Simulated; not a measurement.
Zr2CN:

```
Zr N C
1.0
     1.64498    0.94973    5.37262
    -1.64498    0.94973    5.37262
     0.00000   -1.89946    5.37262
Zr N C
2 1 1
Direct
  0.25093 0.25093 0.25093
  0.74907 0.74907 0.74907
  0.50000 0.50000 0.50000
  0.00000 0.00000 0.00000
```

The cell comes from a database or a generator and needn't be the stable form of this composition.

Base run:

| Item | Value |
| --- | --- |
| Program | unnamed code |
| Functional | LDA |
| Potentials or basis | built-in PAW |
| Cutoff | 420 eV |
| Density cutoff | 1680 eV |
| k mesh | 9 × 9 × 9 |
| Occupations | fermi-dirac, width 0.05 eV |
| Spin | no spin polarisation |

Its results: band gap on the k mesh none (metal or under the smearing width); pressure -10.3 GPa; largest force 0.106 eV/Å.

Q: After a change of settings the same cell gave: band gap on the k mesh none (metal or under the smearing width); pressure -0.2 GPa; largest force 0.013 eV/Å. Which change was it?
A. k mesh from 9 × 9 × 9 to 5 × 5 × 5
B. functional from LDA to PBEsol; k mesh from 9 × 9 × 9 to 5 × 5 × 5
C. functional from LDA to r2SCAN; cutoff from 420 eV to 500 eV; density cutoff from 1680 eV to 2000 eV
D. functional from LDA to PBEsol; spin from no spin polarisation to spin-orbit coupling, no magnetisation; potential files from those of the base run to others of the same set

A: C.

Caveats: the PAW data sets come from PBE, with cores solved anew for the run's functional, which leaves a small shift of forces and pressure.

Not every run made on this cell is shown here.

Cost: 16 timed runs behind this (inputs of 4 atoms) took 1.8 s to 1.8 min of wall time each (median 6 s), on 2 threads of various AMD EPYC and Intel Xeon processors, plus one NVIDIA H100 GPU for 2 of the runs. Of these: PBEsol band structure (2 runs), 1.8 to 3.1 s each on 2 threads; PBEsol band structure with spin-orbit coupling, 14 s on 2 threads. Each time covers all that its run computed. The hosts were shared, so the times are rough. The program was a development build.
